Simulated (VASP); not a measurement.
Set up this calculation in VASP 6.6.1, as the native input.

| Item | Value |
| --- | --- |
| Task | band structure |
| Functional | PBE |
| Potentials or basis | VASP PAW PBE potentials, release 64 (La, Te) |
| Cutoff | 520 eV |
| k mesh | 7 × 7 × 7 |
| Occupations | fermi-dirac, width 0.05 eV |
| Spin | no spin polarisation |
| Further INCAR settings | ALGO = Fast; EDIFF = 1e-06; NBANDS = 16 |

The structure of LaTe lies in POSCAR:

```
LaTe
1.0
    0.0000000000      3.2180000000      3.2180000000
    3.2180000000      0.0000000000      3.2180000000
    3.2180000000      3.2180000000      0.0000000000
La Te
1 1
Direct
    0.0000000000      0.0000000000      0.0000000000
    0.5000000000      0.5000000000      0.5000000000
```

These files were run (other wordings do the same):

INCAR

```
SYSTEM = LaTe
ALGO     = Fast           ! electronic algorithm
EDIFF    = 1E-6           ! SCF threshold, eV
ENCUT    = 520            ! plane-wave cutoff, eV
GGA      = PE             ! functional
ISIF     = 2              ! what is computed and relaxed
ISMEAR   = -1             ! smearing method
LASPH    = .TRUE.         ! aspherical terms in the spheres
LCHARG   = .FALSE.        ! write CHGCAR
LMAXMIX  = 6              ! l up to which the mixer works
LREAL    = .FALSE.        ! projectors in reciprocal space
LWAVE    = .FALSE.        ! write WAVECAR
NBANDS   = 16             ! bands
NELM     = 60             ! most SCF steps
PREC     = Accurate       ! precision mode
SIGMA    = 0.05           ! smearing width, eV
```

KPOINTS

```
k-points
0
G
  7 7 7
  0 0 0
```

KPOINTS_OPT

```
path GXWKGLUWLK,UX
15
line-mode
reciprocal
 0.0000000000  0.0000000000  0.0000000000  G
 0.5000000000  0.0000000000  0.5000000000  X

 0.5000000000  0.0000000000  0.5000000000  X
 0.5000000000  0.2500000000  0.7500000000  W

 0.5000000000  0.2500000000  0.7500000000  W
 0.3750000000  0.3750000000  0.7500000000  K

 0.3750000000  0.3750000000  0.7500000000  K
 0.0000000000  0.0000000000  0.0000000000  G

 0.0000000000  0.0000000000  0.0000000000  G
 0.5000000000  0.5000000000  0.5000000000  L

 0.5000000000  0.5000000000  0.5000000000  L
 0.6250000000  0.2500000000  0.6250000000  U

 0.6250000000  0.2500000000  0.6250000000  U
 0.5000000000  0.2500000000  0.7500000000  W

 0.5000000000  0.2500000000  0.7500000000  W
 0.5000000000  0.5000000000  0.5000000000  L

 0.5000000000  0.5000000000  0.5000000000  L
 0.3750000000  0.3750000000  0.7500000000  K

 0.6250000000  0.2500000000  0.6250000000  U
 0.5000000000  0.0000000000  0.5000000000  X
```

Potentials or basis: VASP PAW PBE potentials, release 64 (La, Te).

Launch:

```console
$ cat potpaw_PBE.64/La/POTCAR potpaw_PBE.64/Te/POTCAR > POTCAR
$ mpirun -np 1 vasp_std > vasp.out
```

It gave:

```
Pressure                : 1.3 GPa
Band gap along the path : none (metal or under the smearing width)
```

Caveat: spin-orbit coupling is left out, which moves the levels of the heavy elements.

Wall time 4 min on 1 thread of AMD EPYC 7R43 64-Core Processor (Zen 3), on a shared host, peak memory 0.19 GiB.
